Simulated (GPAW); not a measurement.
# CuI (P6_3mc) in GPAW: further runs

One crystal, CuI, is run at these levels: PBEsol, LDA; tasks: single point.

All numbers are computed with GPAW 26.7.0; they aren't measurements. Logs are shortened: lines on timing, memory, paths and dates and some standing lists are left out, and cuts for length are marked. The log counts tension as positive stress, the text compression.

## 1. The crystal as given

It takes space group P6_3mc (No. 186, hexagonal). The conventional cell has a = 4.310 Å, b = 4.310 Å, c = 7.090 Å, α = 90.00°, β = 90.00°, γ = 120.00°. I (site symmetry 3m) is surrounded by 4 Cu at 2.62 to 2.73 Å. Cu (site symmetry 3m) is surrounded by 4 I at 2.62 to 2.73 Å.

Measurements of this composition are mostly on another form, of space group No. 216.

## 2. Single point, PBEsol

Contents of run.py:

```python
from ase import Atoms
from ase.dft.bandgap import bandgap
from ase.io import write
from ase.units import GPa
from gpaw import GPAW, PW, setup_paths

setup_paths.insert(0, '.')

atoms = Atoms(['I', 'I', 'Cu', 'Cu'],
              cell=[[4.31, 0.0, 0.0],
                    [-2.155, 3.7325694903, 0.0],
                    [0.0, 0.0, 7.09]],
              scaled_positions=[[0.6666666667, 0.3333333333, 0.885],
                                [0.3333333333, 0.6666666667, 0.385],
                                [0.6666666667, 0.3333333333, 0.5],
                                [0.3333333333, 0.6666666667, 0.0]],
              pbc=True)

calc = GPAW(mode=PW(450),
            xc='PBEsol',
            kpts={'size': (6, 6, 3), 'gamma': True},
            occupations={'name': 'fermi-dirac', 'width': 0.05},
            nbands=34,
            maxiter=120,
            txt='gpaw.txt')
atoms.calc = calc
energy = atoms.get_potential_energy()
forces = atoms.get_forces()
stress = atoms.get_stress()
calc.write('gs.gpw')
write('result.traj', atoms)
print(f'Energy: {energy:.6f} eV')
print('Forces (eV/A):')
print(forces.round(4))
print('Stress (GPa):', (stress / GPa).round(3))
print('Fermi level:', round(calc.get_fermi_level(), 4), 'eV')
print(f'Gap: {bandgap(calc)[0]:.4f} eV, direct: {bandgap(calc, direct=True)[0]:.4f} eV')
```

Potentials or basis: PAW data sets generated in the run's folder for this functional, pw.

On the command line:

```
$ gpaw-setup -f PBEsol Cu I
$ OMP_NUM_THREADS=1 python run.py
```

gpaw.txt:

```text
__  _  _
 | _ |_)|_||  |
 |__||  | ||/\| - 26.7.0

Input parameters:
  mode=PW(ecut=450.00000000000006),
  kpts=MonkhorstPack(size=(6, 6, 3), gamma=True),
  maxiter=120,
  nbands=34,
  occupations=Occupations(name='fermi-dirac', width=0.05),
  xc=XC(name='PBEsol')

Diagonalizing LCAO Hamiltonian
Converting LCAO to pw mode

            I

        I   Cu

        Cu

Atoms  # Å, Bohr magnetons
|   | symbol |         x |        y |        z |    initial magnetic moments |
|---|--------|-----------|----------|----------|-----------------------------|
| 0 |      I |  2.155000 | 1.244190 | 6.274650 | ( 0.0000,  0.0000,  0.0000) |
| 1 |      I | -0.000000 | 2.488380 | 2.729650 | ( 0.0000,  0.0000,  0.0000) |
| 2 |     Cu |  2.155000 | 1.244190 | 3.545000 | ( 0.0000,  0.0000,  0.0000) |
| 3 |     Cu | -0.000000 | 2.488380 | 0.000000 | ( 0.0000,  0.0000,  0.0000) |

Unit cell  # Å
| periodic |         x |        y |        z |  lengths |     angles |
|----------|-----------|----------|----------|----------|------------|
|      yes |  4.310000 | 0.000000 | 0.000000 | 4.310000 |  90.000000 |
|      yes | -2.155000 | 3.732569 | 0.000000 | 4.310000 |  90.000000 |
|      yes |  0.000000 | 0.000000 | 7.090000 | 7.090000 | 120.000000 |

Number of symmetries: 6
Symmetry operations  # r_c * U_cc + t_c -> r_c
|   | kind |            matrix            |
|---|------|------------------------------|
| 0 |  σ   |  1, 1, 0,  0,-1, 0,  0, 0, 1 |
| 1 |  E   |  1, 0, 0,  0, 1, 0,  0, 0, 1 |
| 2 |  C3  |  0, 1, 0, -1,-1, 0,  0, 0, 1 |
| 3 |  σ   |  0,-1, 0, -1, 0, 0,  0, 0, 1 |
| 4 |  σ   | -1, 0, 0,  1, 1, 0,  0, 0, 1 |
| 5 |  C3  | -1,-1, 0,  1, 0, 0,  0, 0, 1 |

BZ-sampling:
  Number of BZ points: 108
  Number of IBZ points: 17

  Monkhorst-Pack size: [6, 6, 3]
  Monkhorst-Pack shift: [0.08333333333333333, 0.08333333333333333, 0.0]

K-points  # in reciprocal-cell coordinates
|     |                                coordinates |     weight |
|-----|--------------------------------------------|------------|
|   0 | (  0.00000000,   0.00000000,   0.00000000) | 0.00925926 |
|   1 | (  0.00000000,   0.00000000,   0.33333333) | 0.01851852 |
|   2 | (  0.16666667,   0.00000000,  -0.33333333) | 0.05555556 |
|   3 | (  0.16666667,   0.00000000,   0.00000000) | 0.05555556 |
|   4 | (  0.16666667,   0.00000000,   0.33333333) | 0.05555556 |
|   5 | (  0.33333333,  -0.16666667,   0.00000000) | 0.05555556 |
|   6 | (  0.33333333,  -0.16666667,   0.33333333) | 0.11111111 |
|   7 | (  0.33333333,   0.00000000,  -0.33333333) | 0.05555556 |
|   8 | (  0.33333333,   0.00000000,   0.00000000) | 0.05555556 |
|   9 | (  0.33333333,   0.00000000,   0.33333333) | 0.05555556 |
| ... |                                            |            |
|  16 | (  0.50000000,   0.50000000,   0.33333333) | 0.05555556 |

Plane wave coefficients: 2539
Cutoff: 450.00000000000006 eV

Spin-components: 1 (collinear spins)
Bands:           34
Projectors:      22
Spin-degeneracy: 2
Datatype:        complex128

Parallelization:
  kpt:    1
  domain: 1
  band:   1

Density:
  Valence electrons: 36.0
  Components: 1
  Grid points: [24 24 35]
  Charge: 0.0  # |e|

Potential:
  Grid points: [24 24 35]

species:
  I:
    name:    Iodine
    Z:       53.0
    valence: 7
    core:    46
    charge:  0.0  # [|e|]
    compensation charges:
      type: gauss
      rc: 0.37  # [Å]
      lmax: 2
    cutoffs:
      filter: 2.06  # [Å]
      core: 2.90  # [Å]
    projectors
    | kind |    occ | energy [eV] | rcut [Å] |
    |------|--------|-------------|----------|
    |   5s |  2.000 |     -17.423 |    1.164 |
    |   5p |  5.000 |      -7.100 |    1.164 |
    |    s |        |       9.788 |    1.164 |
    |    p |        |      20.112 |    1.164 |
    |    d |        |       0.000 |    1.164 |

    Using partial waves for I as LCAO basis

  Cu:
    name:    Copper
    Z:       29.0
    valence: 11
    core:    18
    charge:  0.0  # [|e|]
    compensation charges:
      type: gauss
      rc: 0.33  # [Å]
      lmax: 2
    cutoffs:
      filter: 2.06  # [Å]
      core: 2.43  # [Å]
    projectors
    | kind |    occ | energy [eV] | rcut [Å] |
    |------|--------|-------------|----------|
    |   4s |  1.000 |      -4.607 |    1.164 |
    |   4p |  0.000 |      -0.637 |    1.164 |
    |   3d | 10.000 |      -5.060 |    1.058 |
    |    s |        |      22.604 |    1.164 |
    |    p |        |      26.574 |    1.164 |
    |    d |        |      22.151 |    1.058 |

    Using partial waves for Cu as LCAO basis

Reference energy: -476888.961546  # eV

eigensolver:
  PPCG
  Converge bands: occupied
  niter=2

density mixing:
  MSR1-Mixer
  Pratt-step length: 0.05
  Maximum mixing coefficient: 0.75
  Old densities: 10
  SVD Regularization: 0.005
  Good broyden scale: 1.0
  Trust region scale: 1.0
  Backstep threshold: 4.0
  History deletion threshold: 6.0
  Fourier metric: weight=20.0, sigma=0.015

occupation numbers:
  Fermi-Dirac:
    width: 0.0500  # eV

poisson solver:
  ecut: 3600.0000000000005  # eV

xc functional:
  name: PBEsol with 2 nearest neighbor stencil

convergence criteria:
- Maximum [total energy] change in last 3 cyles: 0.0005 eV / valence electron
- Maximum integral of absolute [dens]ity change: 0.0001 electrons / valence electron
- Maximum integral of absolute [eigenst]ate change: 4e-08 eV^2 / valence electron
maximum number of iterations: 120

SCF iterations
|iter     | |      energy | eigst |  dens |
|---------|-|-------------|-------|-------|
|iter:   1| |  -12.638686 | +0.07 |       |
|iter:   2| |  -12.456259 | -2.19 | -1.28 |
|iter:   3| |  -12.195868 | -1.83 | -1.36 |
|iter:   4| |  -12.189087 | -3.79 | -1.77 |
|iter:   5| |  -12.183223c| -3.61 | -1.92 |
|iter:   6| |  -12.183213c| -4.73 | -2.99 |
|iter:   7| |  -12.183117c| -5.29 | -3.18 |
|iter:   8| |  -12.183122c| -6.34 | -3.43 |
|iter:   9| |  -12.183123c| -7.52c| -3.96 |
|iter:  10| |  -12.183123c| -8.73c| -4.67c|

Converged in 10 steps
Energy contributions relative to reference atoms: (reference = -476888.961546)

Energy contributions:
  Kinetic:          -7.765389
  Coulomb:           4.935520
  Zero:              0.182573
  External:          0.000000
  Xc:               -9.535826
  Entropy:          -0.000001
  Spinorbit:         0.000000
  ----------------------------
  Free energy:     -12.183124
  Extrapolated:    -12.183123

dipole moment: (0.000023, 0.000029, -7.675832)  # |e|*Ang

Fermi level: 4.617
Eigenvalues  # (at kpt = [0.000, 0.000, 0.000])
| band index |      eig [eV] | occ [0-2] |
|------------|---------------|-----------|
|          0 |        -9.856 |     2.000 |
|        ... |               |           |
|         10 |         2.357 |     2.000 |
|         11 |         2.357 |     2.000 |
|         12 |         2.418 |     2.000 |
|         13 |         3.491 |     2.000 |
|         14 |         3.491 |     2.000 |
|         15 |         3.927 |     2.000 |
[... 8 lines left out ...]
|         24 |         9.999 |     0.000 |
|         25 |        11.644 |     0.000 |
|        ... |               |           |
|         33 |        16.478 |     0.000 |

Gap: 1.010 eV
Transition (v -> c):
  (s=0, k=0, n=17, [0.00, 0.00, 0.00]) -> (s=0, k=0, n=18, [0.00, 0.00, 0.00])
No difference between direct/indirect transitions

Forces  # eV/Ang
|        x |       y |        z |
|----------|---------|----------|
| -0.00000 | 0.00000 | -0.14601 |  # I    0
|  0.00000 | 0.00000 | -0.14607 |  # I    1
| -0.00000 | 0.00000 |  0.14657 |  # Cu   2
|  0.00000 | 0.00000 |  0.14596 |  # Cu   3

Stress tensor  # eV/Ang^3
|        x |        y |        z |
|----------|----------|----------|
| 0.020595 | 0.000000 | 0.000000 |
| 0.000000 | 0.020595 | 0.000000 |
| 0.000000 | 0.000000 | 0.026093 |

# Writing to gs.gpw (mode='')
```

Run time: 46 s. Hardware: 1 thread of AMD EPYC 7R43 (Zen 3), shared host; peak memory 0.18 GiB.

Results:

| Quantity | Value |
| --- | --- |
| Free energy | -12.1831 eV |
| Pressure | -3.6 GPa |
| Largest force | 0.147 eV/Å |
| Band gap on the k mesh | 1.01 eV, direct |

Forces on the atoms (eV/Å):
```
I    0.000  0.000 -0.146
I    0.000  0.000 -0.146
Cu   0.000  0.000  0.147
Cu   0.000  0.000  0.146
```

Caveat: with these Cu and Au data sets, volumes or pressures lay over 1.5 % or 2 GPa off other programs in two to four cells of ten; the cutoff is short for stress and forces, so pressures can be off by a GPa or more; spin-orbit coupling is left out, which moves the levels of the heavy elements.

## 3. Single point, LDA

run.py: that of step 2 with these lines changed.

```diff
@@ -4,5 +4,3 @@
 from ase.units import GPa
-from gpaw import GPAW, PW, setup_paths
-
-setup_paths.insert(0, '.')
+from gpaw import GPAW, PW
 
@@ -19,3 +17,3 @@
 calc = GPAW(mode=PW(450),
-            xc='PBEsol',
+            xc='LDA',
             kpts={'size': (6, 6, 3), 'gamma': True},
```

Potentials or basis: the program's PAW data sets (release 1.2.1) made for this functional, pw.

On the command line:

```
$ OMP_NUM_THREADS=1 python run.py
```

Run time: 28 s. Hardware: 1 thread of Arm Neoverse V2, shared host; peak memory 0.18 GiB.

It converged, with:

```yaml
Free_energy: -13.4582 eV
Pressure: -5.5 GPa
Largest_force: 0.126 eV/Å
Band_gap_on_the_k_mesh: 0.94 eV, direct
```

Forces on the atoms (eV/Å):
```
I    0.000  0.000 -0.126
I    0.000  0.000 -0.126
Cu   0.000  0.000  0.126
Cu   0.000  0.000  0.126
```

Stress tensor (GPa, compression positive):
```
-5.26  0.00  0.00
 0.00 -5.26  0.00
 0.00  0.00 -5.89
```

Levels at points of the mesh, in eV from the valence-band top:
| k point | band 15 | band 16 | band 17 | band 18 | band 19 | band 20 | band 21 | band 22 |
| --- | --- | --- | --- | --- | --- | --- | --- | --- |
| (0.00, 0.00, 0.00) | -0.60 | -0.16 | 0.00 | 0.00 | 0.94 | 1.79 | 4.87 | 4.87 |
| (0.50, 0.50, 0.00) | -1.54 | -1.45 | -0.94 | -0.77 | 2.57 | 2.77 | 4.01 | 5.60 |

Caveat: with these Cu and Au data sets, volumes or pressures lay over 1.5 % or 2 GPa off other programs in two to four cells of ten; the cutoff is short for stress and forces, so pressures can be off by a GPa or more; spin-orbit coupling is left out, which moves the levels of the heavy elements. LDA gaps usually lie below the measured ones, often by a third to a half.
